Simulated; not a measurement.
Runs of the program on LaTe2. Symmetry: P4/nmm, No. 129, tetragonal system. Conventional cell: a = 4.556 Å, b = 4.556 Å, c = 9.176 Å, α = 90.00°, β = 90.00°, γ = 90.00°. Around La (site symmetry 4mm) lie 9 Te at 3.32 to 3.40 Å. Te (site symmetry 4mm) is surrounded by 5 La at 3.32 to 3.33 Å. Te (site symmetry -4m2) has 4 Te at 3.22 Å and 4 La at 3.40 Å as nearest neighbours.

| task | level | spin | cell | k mesh | cutoff (eV) | smearing | points for each segment of the path | gap on the mesh (eV) | pressure (GPa) | relaxed volume (Å³/atom) | largest force (eV/Å) |
| --- | --- | --- | --- | --- | --- | --- | --- | --- | --- | --- | --- |
| relaxation of cell and atoms | PBEsol+D3(BJ) | off | relaxed | 6 × 6 × 3 | 420 | fermi-dirac 0.05 eV | - | - | 0.0 | 29.31 | - |
| relaxation of cell and atoms | PBEsol+D4 | off | relaxed | 6 × 6 × 3 | 420 | fermi-dirac 0.05 eV | - | - | 0.0 | (a) | - |
| relaxation of cell and atoms | PBE+D4 | off | relaxed | 6 × 6 × 3 | 420 | fermi-dirac 0.05 eV | - | none | 0.0 | (b) | - |
| single point | PBE | off | as given | 6 × 6 × 3 | 420 | gaussian 0.013 eV | - | none | 0.9 | - | 0.14 |
| band structure | r2SCAN | SOC, no magnetisation | as given | 5 × 5 × 3 | 500 | fermi-dirac 0.05 eV | 14 | none | 1.0 | - | 0.19 |
| single point | PBE | off | as given | 6 × 6 × 3 | 420 | gaussian 0.014 eV | - | none | 0.9 | - | 0.14 |
| relaxation of cell and atoms | PBE+D3(BJ) | off | relaxed | 6 × 6 × 3 | 420 | fermi-dirac 0.05 eV | - | - | 0.0 | 30.88 | - |

Alike in all rows: potentials or basis built-in PAW.

Estimate the missing entries.

(a) 29.96; (b) 30.99.

Caveats: the plane-wave basis is chosen anew once the cell has moved, so the energies of steps on either side of that aren't comparable (some runs); the PAW data sets come from PBE, with cores solved anew for the run's functional, which leaves a small shift of forces and pressure (some runs); pairwise dispersion overbinds metals, which lowers pressure and volume (some runs); the magnetic or orbital state may not be the lowest (some runs).

A k mesh can miss the band edges, and rows without SOC leave out spin-orbit coupling on La, Te.

A gap of «none» marks a metal or a gap under the smearing width.

Wall-clock times with 6 atoms in the input: PBE single point (2 runs), 3.4 to 3.9 s each; PBE+D4 cell relaxation, 14 s; PBE+D3(BJ) cell relaxation, 18 s; PBEsol+D4 cell relaxation, 18 s; PBEsol+D3(BJ) cell relaxation, 21 s; r2SCAN band structure with spin-orbit coupling, 6.1 min. They ran on 2 threads of Intel Xeon Platinum 8488C (Sapphire Rapids). Launch command: `dft run input.yaml --threads 2 --pin off --max-ram 5632MiB --backend cpu --events-out ev --progress --plain --runs-dir out`. Each time covers all that its run computed. The hosts were shared, so the times are rough. The program was a development build.
